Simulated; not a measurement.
**Al on a mismatched substrate**

Method: DFT r2SCAN, scalar-relativistic, plane waves, PAW. Settings: 500 eV cutoff, 18×18×14 k-mesh, Gaussian smearing of 0.10 eV, no spin polarisation.

Starting point, cell and atoms relaxed:

```yaml
crystal:
  lattice:
    - [1.99634, 1.99634, 0.00000]
    - [-1.99634, 1.99634, 0.00000]
    - [0.00000, 0.00000, 3.99268]
  atoms:
    - { symbol: Al, position: [0.00000, 0.00000, 0.00000] }
    - { symbol: Al, position: [0.50000, 0.50000, 0.50000] }
```

The a-b plane is strained alike in both directions, as on a substrate, while c and the atoms relax within the symmetry that the strain leaves. Stress is positive in compression; energies are free energies at the smearing used, per atom. In a metal the modulus and the response of c depend on the k mesh and the smearing, and in simple metals such as Al they can be off by tens of per cent.

| strain (%) | c (Å) | σ in plane (GPa) | ΔE (meV/atom) |
| --- | --- | --- | --- |
| -4.5 | 4.1696 | 8.79 | 34.45 |
| -3.0 | 4.1251 | 4.71 | 15.07 |
| -1.5 | 4.0407 | 2.74 | 3.56 |
| +0.0 | 3.9927 | -0.08 | 0.00 |
| +1.5 | 3.9514 | -2.42 | 4.25 |
| +3.0 | 3.8607 | -2.74 | 10.86 |
| +4.5 | 3.8331 | -5.05 | 22.62 |

Q: Get the biaxial modulus twice, from the stresses and from the energies of the innermost pair.

A: From stress: M = −Δσ/Δε = (2.74 − (-2.42)) / 0.030 = 172 GPa. Two in-plane directions each store σε/2, so the energy density is Mε²: M = (mean ΔE)/(V ε²) = 3.90 meV / (15.912 Å³ × 0.015²) × 0.16022 GPa Å³/meV = 175 GPa. The two agree.

Q: How well does Mε², with M from the stresses, predict the outermost points?

A: 34.6 meV predicted against 34.4 computed at -4.5 %; 34.6 meV predicted against 22.6 computed at +4.5 %. The departures hold terms beyond second order and the noise of the energies.

Q: How does c respond, and up to what thickness can a film with 1 % or 2 % misfit stay coherent on a thick substrate?

A: c answers with ε_c = −0.74 ε. In an isotropic solid that ratio is 2ν/(1 − ν), so ν = r/(2 + r) = 0.27. A film of thickness h stores Mε²h per area, 17.2 mJ/m² per nm at 1 %. The Matthews–Blakeslee balance for pure edge misfit dislocations, h = b/(8πf(1 + ν)) × (ln(h/b) + 1), with b taken as the in-plane vector a = 2.82 Å, solved by iteration, gives 3.0 nm at f = 1 % and 1.0 nm at 2 %. This is an isotropic estimate in which the moduli cancel; the real Burgers vector, glide system, anisotropy and slow kinetics can shift it by a factor of a few, mostly upward.

Wall times with 2 atoms in the input, where recorded: r2SCAN single point, 20 s; r2SCAN cell relaxation (6 runs), 48 to 75 s each. They ran on one thread of Arm Neoverse V1. Launch command: `dft run input.yaml --threads 1 --pin off --max-ram 2560MiB --backend cpu --events-out ev --progress --plain --runs-dir out`. The times give a sense of scale, and aren't a controlled comparison. The hosts were shared with other jobs. The program was a development build.
